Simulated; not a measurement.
Something may be wrong with this calculation of YS.

File input.yaml:

```yaml
crystal:
  lattice:
    - [0.0, 2.74365, 2.74365]
    - [2.74365, 0.0, 2.74365]
    - [2.74365, 2.74365, 0.0]
  atoms:
    - { symbol: "Y", position: [0.5, 0.5, 0.5] }
    - { symbol: S, position: [0.0, 0.0, 0.0] }
hamiltonian:
  xc: pbesol
  pseudopotentials: { kind: paw }
kpoints:
  mp_grid: { grid: [1, 1, 1] }
scf:
  occupations: { method: fermi_dirac, width: 0.05 }
  max_iter: 80
output:
  forces: true
  stress: true
  eigenvalues: true
relax:
  f_tol: 0.01
  max_steps: 40
  cell: { stress_tol: 0.05 }
```

Potentials or basis: built-in PAW.

Run with:

```sh
$ dft run input.yaml --threads 2 --pin off --max-ram 5632MiB --backend cpu --events-out ev --progress --plain --runs-dir out
```

Output:

```text
Warning: RAYON_NUM_THREADS=2 ignored (pool sized by the plan → 2); use --threads N
The last accepted step is kept in <dir> (removed where the run ends without a failure and the disk answers)
Engine: dft, aarch64-unknown-linux-gnu
Pseudopotentials: kind: paw
Pseudopotential: Y, paw, valence charge 11, recommended cutoff 420 eV (normal), Y.paw
Pseudopotential: S, paw, valence charge 6, recommended cutoff 420 eV (normal), S.paw
Functional definition: PBEsol
  exchange = pbesol_x
  correlation = pbesol_c
Crystal: 2 atoms, lattice volume = 41.306 Å³
Basis set: ecut = 420 eV, 869 PW (Γ), exchange–correlation on 54×54×54 points (8 copies of the dense FFT grid, shifted against one another)
Bands: 13, of which v1, the nominal top of the filled ones, is band 9 counted from 1 (8 counted from 0)
Symmetry: 48 space group operations
Space group: Fm-3m (ITA 225), of the structure as read, at distance tolerance 3.5e-5 Å
k-points: 1
Non-local potential: Y, projectors of the file, l = 0: 3, l = 1: 2, l = 2: 2, l = 3: 1
Non-local potential: S, projectors of the file, l = 0: 2, l = 1: 2, l = 2: 2
PAW form: soft (Blöchl's): semilocal exchange-correlation on the pseudo side does not see the compensation charge
[... 185 lines left out ...]
  E_nonlocal   = 81.321136
  E_hartree    = 310.019007
  E_xc         = -260.869616
  E_vxc        = -276.027027  (∫ρ·V_xc dr)
  E_paw        = -3356.671574  (= ΣΔE_a)
  E_vpaw       = -58.799711  (= ΣTr[D̂ρ^β])
  E_aug_tail   = 0.000004  (compensation charges beyond the density's cutoff)
  E_ewald      = -854.594201
  E_core_change = 0.210722  (= ΣΔE_core)
  E_smearing   = -0.136519  (= −TS)
  E_closure    = -0.000000  (closes the sum)
  Σ components = -4675.740935   (vs F -4675.740935, Δ=0.00e0)
--- Forces (eV/Å), atoms counted from 1 ---
  atom   1  Y      0.00000000     0.00000000    -0.00000000
  atom   2  S      0.00000000     0.00000000    -0.00000000
  max |Σ_I F_I| component: 2.29e-27 eV/Å
--- Stress (GPa, compression-positive) ---
       -0.018510      -0.000000       0.000000
        0.000000      -0.018510      -0.000000
        0.000000      -0.000000      -0.018510
  P = ⅓ Tr σ = -0.0185 GPa (-0.185 kbar)
[... 2 lines left out ...]
--- Relaxed structure (10 steps of the walk, 10 accepted, 2 SCFs on fresh bases) ---
  F+E_penalty+E_count = -4675.74093454 eV   max|allowed force component| = 6.227e-28 eV/Å   (the final SCF, on the basis selected at the relaxed cell)
  cell:  # Å, volume = 96.3089 Å³
    - [-4.154600174855796e-33, 3.6381344053118263, 3.6381344053118263]
    - [3.6381344053118263, 3.7305921409310376e-33, 3.6381344053118263]
    - [3.6381344053118263, 3.6381344053118263, -3.873238856021365e-33]
  atoms:
    - { symbol: Y, position: [0.5, 0.5, 0.5] }
    - { symbol: S, position: [9.50569562826761e-36, -4.387244238198369e-36, -3.65603673213819e-35] }
```

Task: Diagnose the run.

Result: The run converged. The input holds a flaw that was put in on purpose: one k-point for a small cell (kpoints.mp_grid.grid = 1 × 1 × 1). The program doesn't stop on it, so the numbers can't be trusted though the run ends normally.

A sound run on the same cell differs in these lines of the main input:
```diff
@@ -13 +13 @@
-  mp_grid: { grid: [1, 1, 1] }
+  mp_grid: { grid: [8, 8, 8] }
@@ -16 +15,0 @@
-  max_iter: 80
```

Run times: of two timed runs behind this (PBEsol cell relaxation; inputs of 2 atoms), the shorter took 2.5 s of wall time and the longer 3 s, on 2 threads of Arm Neoverse V2. The hosts were shared with other jobs. The program was a development build.
